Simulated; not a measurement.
# GaP (P6_3mc): notebook, part 2 of 2

The steps go on from the part before.

## (4) Relaxation of cell and atoms, BLYP+D3(BJ)

Contents of input.yaml:

```yaml
crystal:
  lattice:
    - [3.8417188846, 0.0, 0.0]
    - [-1.9208594423, 3.3270261483, 0.0]
    - [0.0, 0.0, 6.33293273]
  atoms:
    - { symbol: Ga, position: [0.3333333333, 0.6666666667, 5.449e-05] }
    - { symbol: Ga, position: [0.6666666667, 0.3333333333, 0.50005449] }
    - { symbol: P, position: [0.3333333333, 0.6666666667, 0.37394551] }
    - { symbol: P, position: [0.6666666667, 0.3333333333, 0.87394551] }
hamiltonian:
  xc: blyp
  pseudopotentials: { kind: paw }
  dispersion: d3bj
kpoints:
  mp_grid: { grid: [8, 8, 4] }
scf:
  occupations: { method: fermi_dirac, width: 0.05 }
output:
  forces: true
  stress: true
relax:
  f_tol: 0.01
  max_steps: 40
  cell: { stress_tol: 0.05 }
```

Potentials or basis: built-in PAW.

Launch:

```console
> dft run input.yaml --threads 2 --pin off --max-ram 5120MiB --backend cpu --events-out ev --progress --plain --runs-dir out
```

The log of the run:

```text
Warning: RAYON_NUM_THREADS=2 ignored (pool sized by the plan → 2); use --threads N
Engine: dft, aarch64-unknown-linux-gnu
Pseudopotentials: kind: paw
Pseudopotential: Ga, paw, valence charge 13, recommended cutoff 420 eV (normal), Ga.paw
Pseudopotential: P, paw, valence charge 5, recommended cutoff 420 eV (normal), P.paw
Functional definition: BLYP
  parameter beta = 0.0042
  parameter a = 0.04918
  parameter b = 0.132
  parameter c = 0.2533
  parameter d = 0.349
  exchange = b88_x(beta = beta)
  correlation = lyp_c(a = a, b = b, c = c, d = d)
Crystal: 4 atoms, lattice volume = 80.944 Å³
Basis set: ecut = 420 eV, 1581 PW (Γ), exchange–correlation on 54×54×90 points (8 copies of the dense FFT grid, shifted against one another)
Bands: 22, of which v1, the nominal top of the filled ones, is band 18 counted from 1 (17 counted from 0)
Symmetry: 12 space group operations
Space group: P63mc (ITA 186), of the structure as read, at distance tolerance 4.3e-5 Å
k-points: 30 of 256 (time reversal used)
Non-local potential: Ga, projectors of the file, l = 0: 2, l = 1: 2, l = 2: 3, l = 3: 1
Non-local potential: P, projectors of the file, l = 0: 2, l = 1: 2, l = 2: 2
PAW form: soft (Blöchl's): semilocal exchange-correlation on the pseudo side does not see the compensation charge
PAW frozen core: Ga, regenerated for the run's functional, and the local potential with it (the file was generated under x = pbe(κ = 0.804, μ = 0.2195149727645171), c = pbe(β = 0.06672455060314922))
PAW frozen core: P, regenerated for the run's functional, and the local potential with it (the file was generated under x = pbe(κ = 0.804, μ = 0.2195149727645171), c = pbe(β = 0.06672455060314922))
PAW one-centre angular grid: Ga, 590 points (default); XC on 64 Gauss nodes
PAW one-centre angular grid: P, 110 points (default); XC on 64 Gauss nodes
Initial density: superposition of atomic densities (neutral atoms: chi_scale 0, normalization atom), corrected by the library's trained network
Initial wavefunctions: pseudopotential atomic-orbital guess
Functional: x = b88, c = lyp
SCF iter   1: F=—  HF=-9109.656679 eV  |F-HF|=—  |Δ(HF+E_count)|=         —  Δρ=5.64e-3  dr2=3.16e-2  ethr=1.77e-3  ⟨swp⟩=6.1  Hψ=3307  notcnv=0
preconditioner: auto → Resta (q_TF=auto, 2.384 Å⁻¹)  ε∞=4.1  [insulator: Δε(μ)=1.424 eV  Ē_g=14.061 eV  σ=0.050 eV  W_gap=1.00  n_scr=22 (ndim 8)  ℏωp=24.8 eV  f_vac=0.022  D(μ)=0.00/eV (n_scr^D=0)  ε∞_Penn≈4.1]
SCF iter   2: F=—  HF=-9109.643763 eV  |F-HF|=—  |Δ(HF+E_count)|=   1.29e-2  Δρ=3.15e-3  dr2=8.67e-3  ethr=8.79e-5  ⟨swp⟩=2.0  Hψ=1080  notcnv=0
SCF iter   3: F=—  HF=-9109.640725 eV  |F-HF|=—  |Δ(HF+E_count)|=   3.04e-3  Δρ=8.36e-4  dr2=6.15e-4  ethr=2.41e-5  ⟨swp⟩=3.0  Hψ=1232  notcnv=0
SCF iter   4: F=—  HF=-9109.640350 eV  |F-HF|=—  |Δ(HF+E_count)|=   3.75e-4  Δρ=2.91e-4  dr2=6.57e-5  ethr=1.71e-6  ⟨swp⟩=2.0  Hψ=1200  notcnv=0
SCF iter   5: F=—  HF=-9109.640311 eV  |F-HF|=—  |Δ(HF+E_count)|=   3.98e-5  Δρ=1.01e-4  dr2=8.46e-6  ethr=1.82e-7  ⟨swp⟩=2.0  Hψ=1200  notcnv=0
SCF iter   6: F=—  HF=-9109.640316 eV  |F-HF|=—  |Δ(HF+E_count)|=   5.41e-6  Δρ=2.36e-5  dr2=3.94e-7  ethr=2.35e-8  ⟨swp⟩=3.0  Hψ=1209  notcnv=0
SCF iter   7: F=-9109.640316 eV  HF=-9109.640316 eV  |F-HF|=2.93e-9  |Δ(HF+E_count)|=   2.68e-7  Δρ=3.83e-6  dr2=1.17e-8  ethr=2.78e-10  ⟨swp⟩=5.0  Hψ=2578  notcnv=0
SCF 1 converged in 7 iterations: F = -9109.640316 eV  dr2 = 1.17e-8
relax step   1: F+E_penalty+E_count = -9109.64031619 eV  Δ(F+E_penalty+E_count) = +0.000e0 eV  max|allowed force component| = 2.210e-2 eV/Å  Δτ_max = 0.0000 Å  P = +0.057 GPa  Ω = 80.944 Å³  (7 SCF iters, dr2 threshold 1.00e-7 eV, accepted)
Crystal: 4 atoms, lattice volume = 80.979 Å³
Initial density: handed on by an earlier stage of this run
Initial wavefunctions: those handed on with the density
iter 1 solved again at ethr=1.00e-7 eV; its pass at ethr=3.10e-3 eV (dr2=3.60e-5 eV) is discarded
SCF iter   1: F=—  HF=-9109.640482 eV  |F-HF|=—  |Δ(HF+E_count)|=         —  Δρ=3.38e-4  dr2=5.50e-5  ethr=1.00e-7  ⟨swp⟩=3.0  Hψ=3927  notcnv=0
[... 12 lines left out ...]
SCF iter   2: F=—  HF=-9109.640524 eV  |F-HF|=—  |Δ(HF+E_count)|=   2.02e-6  Δρ=5.97e-5  dr2=1.94e-6  ethr=1.02e-8  ⟨swp⟩=2.2  Hψ=821  notcnv=0
SCF iter   3: F=-9109.640523 eV  HF=-9109.640523 eV  |F-HF|=9.57e-10  |Δ(HF+E_count)|=   3.60e-7  Δρ=4.40e-6  dr2=1.84e-8  ethr=1.06e-10  ⟨swp⟩=4.2  Hψ=2939  notcnv=0
SCF 3 converged in 3 iterations: F = -9109.640523 eV  dr2 = 1.84e-8
relax step   3: F+E_penalty+E_count = -9109.64052340 eV  Δ(F+E_penalty+E_count) = -5.320e-5 eV  max|allowed force component| = 2.100e-3 eV/Å  Δτ_max = 0.0009 Å  P = +0.009 GPa  Ω = 80.985 Å³  energy of the carried Pulay correction = -9.960e-6 eV  (3 SCF iters, dr2 threshold 3.80e-8 eV, accepted)
Initial wavefunctions: pseudopotential atomic-orbital guess (no wavefunctions were taken with the density)
iter 1 solved again at ethr=6.60e-7 eV; its pass at ethr=3.10e-3 eV (dr2=2.38e-4 eV) is discarded
SCF iter   1: F=—  HF=-9109.640542 eV  |F-HF|=—  |Δ(HF+E_count)|=         —  Δρ=5.41e-6  dr2=1.97e-8  ethr=6.60e-7  ⟨swp⟩=3.5  Hψ=5062  notcnv=0
eigensolver tolerance schedule: the retry pair's looser diagonalisation over-reported the residual by 12082.52 of it (diagonalisation noise at an unbounded share of the residual, at the tolerance the schedule requests for it); recorded, not acted on — ethr = c·dr2/N_el stays at c = 1.0e-1
preconditioner: auto → Resta (q_TF=auto, 2.383 Å⁻¹)  ε∞=4.1  [insulator: Δε(μ)=1.405 eV  Ē_g=14.020 eV  σ=0.050 eV  W_gap=1.00  n_scr=22 (ndim 8)  ℏωp=24.8 eV  f_vac=0.026  D(μ)=0.00/eV (n_scr^D=0)  ε∞_Penn≈4.1]
SCF iter   2: F=—  HF=-9109.640540 eV  |F-HF|=—  |Δ(HF+E_count)|=   1.98e-6  Δρ=3.62e-6  dr2=9.54e-9  ethr=5.47e-11  ⟨swp⟩=3.3  Hψ=1640  notcnv=0
SCF iter   3: F=—  HF=-9109.640540 eV  |F-HF|=—  |Δ(HF+E_count)|=   2.80e-9  Δρ=1.61e-6  dr2=2.34e-9  ethr=2.65e-11  ⟨swp⟩=2.1  Hψ=1153  notcnv=0
SCF iter   4: F=—  HF=-9109.640540 eV  |F-HF|=—  |Δ(HF+E_count)|=  3.75e-10  Δρ=6.92e-7  dr2=3.17e-10  ethr=6.50e-12  ⟨swp⟩=3.0  Hψ=1302  notcnv=0
SCF iter   5: F=—  HF=-9109.640540 eV  |F-HF|=—  |Δ(HF+E_count)|=  6.37e-11  Δρ=3.08e-7  dr2=4.60e-11  ethr=1.00e-12  ⟨swp⟩=2.1  Hψ=1138  notcnv=0
SCF iter   6: F=-9109.640540 eV  HF=-9109.640540 eV  |F-HF|=1.82e-12  |Δ(HF+E_count)|=  5.46e-12  Δρ=3.71e-8  dr2=1.27e-12  ethr=1.00e-12  ⟨swp⟩=4.9  Hψ=2477  notcnv=0
SCF 4 converged in 6 iterations: F = -9109.640540 eV  dr2 = 1.27e-12
relax step   4: F+E_penalty+E_count = -9109.64054017 eV  Δ(F+E_penalty+E_count) = -1.677e-5 eV  max|allowed force component| = 2.111e-3 eV/Å  Δτ_max = 0.0000 Å  P = +0.009 GPa  Ω = 80.985 Å³  stress off target by 1.48e-2 GPa  SCF on the basis re-selected at this cell (its energy is not comparable with the rows above)  (6 SCF iters)
basis re-selected at this cell: Δ(F+E_penalty+E_count) = -1.677e-5 eV, ΔP = +0.000 GPa vs the last step (what re-selecting the basis moved, of the pressure what is left beyond the Pulay correction that the steps carried, after the strain that the cell walked since its last selection, with what the two solves' SCF thresholds leave and, on support functions, any second-order correction that the steps lacked; it is no measure of the basis error at this ecutwfc). This SCF's stress stands 1.48e-2 GPa from its target on what of the cell is left free (relax.cell.stress_tol is 5.00e-2 GPa) and its largest allowed force component is 2.11e-3 eV/Å (relax.f_tol is 1.00e-2 eV/Å): within both
SCF converged after 6 iterations
Free energy (F): -9109.640540 eV
Harris-Foulkes:  -9109.640540 eV  (|F-HF|=1.82e-12)
Internal energy: -9109.640540 eV  (E = F + TS)
E sigma→0 (E₀):  -9109.640540 eV
Entropy (-TS):   -0.000000 eV (-0.000 meV/atom)
Fermi energy:    8.304547 eV
--- Per-component energies (eV) ---
  E_band       = -104.277759
  E_kinetic    = 375.314682
  E_local      = -4405.065764  (includes V_loc(G=0)·N_el)
  E_nonlocal   = 911.399805
  E_hartree    = 2041.563369
  E_xc         = -257.809816
  E_vxc        = -231.843389  (∫ρ·V_xc dr)
  E_paw        = -5149.702836  (= ΣΔE_a)
  E_vpaw       = -837.209663  (= ΣTr[D̂ρ^β])
  E_aug_tail   = -0.000218  (compensation charges beyond the density's cutoff)
  E_ewald      = -2622.575743
  E_disp       = -2.829113  (pairwise vdW)
  E_core_change = 0.065094  (= ΣΔE_core)
  E_smearing   = -0.000000  (= −TS)
  E_closure    = -0.000000  (closes the sum)
  Σ components = -9109.640540   (vs F -9109.640540, Δ=0.00e0)
--- Forces (eV/Å), atoms counted from 1 ---
  atom   1  Ga     0.00000000     0.00000000     0.00211218
  atom   2  Ga     0.00000000    -0.00000000     0.00211218
  atom   3  P      0.00000000     0.00000000    -0.00210974
  atom   4  P      0.00000000    -0.00000000    -0.00210974
  max |Σ_I F_I| component: 4.87e-6 eV/Å
--- Stress (GPa, compression-positive) ---
        0.014793       0.000000       0.000000
        0.000000       0.014793      -0.000000
        0.000000      -0.000000      -0.003585
  P = ⅓ Tr σ = 0.0087 GPa (0.087 kbar)
--- Relaxed structure (3 steps of the walk, 3 accepted, 1 SCFs on fresh bases) ---
  F+E_penalty+E_count = -9109.64054017 eV   max|allowed force component| = 2.111e-3 eV/Å   (the final SCF, on the basis selected at the relaxed cell)
  cell:  # Å, volume = 80.9848 Å³
    - [3.8391338099310963, 0.0, -4.846202030861232e-34]
    - [-1.9195669049655482, 3.3247874079280684, 2.5465402528011327e-34]
    - [-1.503771551735133e-33, -1.4802751212392718e-33, 6.344631240312145]
  atoms:
    - { symbol: Ga, position: [0.33333333333333337, 0.6666666666666667, 0.0003795791790936147] }
    - { symbol: Ga, position: [0.6666666666666666, 0.33333333333333337, 0.5003795791790936] }
    - { symbol: P, position: [0.33333333333333337, 0.6666666666666667, 0.37362042082090646] }
    - { symbol: P, position: [0.6666666666666666, 0.33333333333333337, 0.8736204208209064] }
```

Wall time 9.1 s (2 threads of Arm Neoverse V2, shared host); peak memory 0.31 GiB.

What came out:

| Property | Result |
| --- | --- |
| Free energy | -9109.6405 eV |
| Relaxed volume | 20.25 Å³/atom |
| Relaxed cell | a = 3.839 Å, b = 3.839 Å, c = 6.345 Å, α = 90.00°, β = 90.00°, γ = 120.00° |
| Space group after relaxing (to 0.05 Å) | P6_3mc (No. 186) |
| Energy gained by relaxing | 0.1 meV/atom |
| Ionic steps | 4 |
| Pressure after relaxing | 0.0 GPa |
| Band gap on the k mesh | 1.40 eV |

Forces on the atoms (eV/Å):
```
Ga   0.000  0.000  0.002
Ga   0.000  0.000  0.002
P    0.000  0.000 -0.002
P    0.000  0.000 -0.002
```

The path:
```
step  energy change (eV)  largest force (eV/Å)  volume (Å³)
   1              0.0000                0.0221        80.94
   2             -0.0002                0.0043        80.98
   3             -0.0002                0.0021        80.98
   4             -0.0002                0.0021        80.98
```

Final structure:
```
CELL_PARAMETERS angstrom
3.83913 0.00000 0.00000
-1.91957 3.32479 0.00000
0.00000 0.00000 6.34463
ATOMIC_POSITIONS crystal
Ga 0.33333 0.66667 0.00038
Ga 0.66667 0.33333 0.50038
P 0.33333 0.66667 0.37362
P 0.66667 0.33333 0.87362
```

Caveat: the plane-wave basis is chosen anew once the cell has moved, so the energies of steps on either side of that aren't comparable; the PAW data sets come from PBE, with cores solved anew for the run's functional, which leaves a small shift of forces and pressure. Expect the measured gap to be larger: semilocal functionals such as BLYP lack the derivative discontinuity.

## (5) Summary

| level | gap on the mesh (eV) | pressure (GPa) | relaxed volume (Å³/atom) |
| --- | --- | --- | --- |
| LDA | 1.28 | 0.0 | 19.58 |
| RPBE | 1.31 | 0.0 | 21.43 |
| BLYP+D3(BJ) | 1.40 | 0.0 | 20.25 |

Alike in all rows: task relaxation of cell and atoms; potentials or basis built-in PAW; no spin polarisation; cell relaxed; k mesh 8 × 8 × 4; cutoff (eV) 420; smearing fermi-dirac 0.05 eV.

Caveats: the plane-wave basis is chosen anew once the cell has moved, so the energies of steps on either side of that aren't comparable; the PAW data sets come from PBE, with cores solved anew for the run's functional, which leaves a small shift of forces and pressure.

Total energies depend on the potentials used, so only differences within one code and one set of settings carry meaning.
